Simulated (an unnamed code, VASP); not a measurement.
# Sb in VASP and in the unnamed code

File INCAR:

```
ALGO     = Normal         # electronic algorithm
EDIFF    = 1E-7           # SCF threshold, eV
EDIFFG   = -0.01          # ionic threshold
ENCUT    = 600            # plane-wave cutoff, eV
GGA      = PS             # functional
IBRION   = 2              # ionic algorithm
ISIF     = 3              # what is computed and relaxed
ISMEAR   = -1             # smearing method
IVDW     = 13             # dispersion correction
LASPH    = T              # aspherical terms in the spheres
LCHARG   = F              # write CHGCAR
LREAL    = F              # projectors in reciprocal space
LWAVE    = F              # write WAVECAR
NELM     = 60             # most SCF steps
NSW      = 60             # ionic steps
PREC     = Accurate       # precision mode
SIGMA    = 0.05           # smearing width, eV
```

KPOINTS

```
k-points
0
Gamma
  8 8 8
```

File POSCAR:

```
Sb
1.0
    3.1600000000      0.0000000000      0.0000000000
    0.0000000000      3.1600000000      0.0000000000
    0.0000000000      0.0000000000      3.1600000000
Sb
1
Direct
    0.0000000000      0.0000000000      0.0000000000
```

input.yaml

```yaml
crystal:
  lattice:
    - [3.16, 0.0, 0.0]
    - [0.0, 3.16, 0.0]
    - [0.0, 0.0, 3.16]
  atoms:
    - { symbol: Sb, position: [0.0, 0.0, 0.0] }
hamiltonian:
  xc: pbesol
  pseudopotentials: { kind: paw }
  dispersion: d4
kpoints:
  mp_grid: { grid: [8, 8, 8] }
scf:
  occupations: { method: fermi_dirac, width: 0.05 }
output:
  forces: true
  stress: true
  eigenvalues: true
  write_density: true
  write_potential: true
  elf: true
  volumetric_format: npy
relax:
  f_tol: 0.01
  max_steps: 40
  cell: { stress_tol: 0.05 }
```

This isn't the form of Sb at room conditions, which is rhombohedral.

Alike in both runs: task relaxation of cell and atoms; functional PBEsol; dispersion D4; k mesh 8 × 8 × 8; occupations fermi-dirac, width 0.05 eV; no spin polarisation.

|  | VASP | unnamed code |
| --- | --- | --- |
| version | VASP 6.6.1 | unnamed code |
| potentials or method | VASP PAW PBE potentials, release 64 (Sb) | unnamed-code PAW |
| plane-wave cutoff (eV) | 600 | 420 |
| valence electrons in the cell | 5 | 15 |

```csv
,VASP,unnamed code,unnamed code less VASP
"gap on the k mesh at the Fermi level, each at its own relaxed structure (eV)",none,none,-
relaxed volume (Å³/atom),28.24,28.19,-0.056
relaxed cell length with the largest relative difference (Å),3.045,3.043,-0.0020
energy change over the relaxation (meV/atom),-68,-70,-1.9
```

A gap of «none» marks a metal or a gap that the smearing closes. The two sets of potentials don't hold the same shells in valence.

Caveats: pairwise dispersion overbinds metals, which lowers pressure and volume; the PAW data sets were made with another functional, which shifts forces and pressure a little (VASP); the volume moved by -10 % from the deposited cell, more than functionals usually miss (VASP); the plane-wave basis is chosen anew once the cell has moved, so the energies of steps on either side of that aren't comparable (unnamed code); the volume moved by -11 % from the deposited cell, more than functionals usually miss (unnamed code); the PAW data sets come from PBE, with cores solved anew for the run's functional, which leaves a small shift of forces and pressure (unnamed code). The runs have no spin-orbit coupling, so splittings on Sb are missing.

Time and hardware:

- unnamed code: 3.4 s of wall time on 2 threads of an Arm Neoverse V1, started by `dft run input.yaml --threads 2 --pin off --max-ram 5632MiB --backend cpu --events-out ev --progress --plain --runs-dir out`.

Each time is that of a single run on a host shared with other jobs, which can slow it. The unnamed code's time covers its whole relaxation, of 5 steps. The unnamed code was a development build. These times show the scale of the cost.
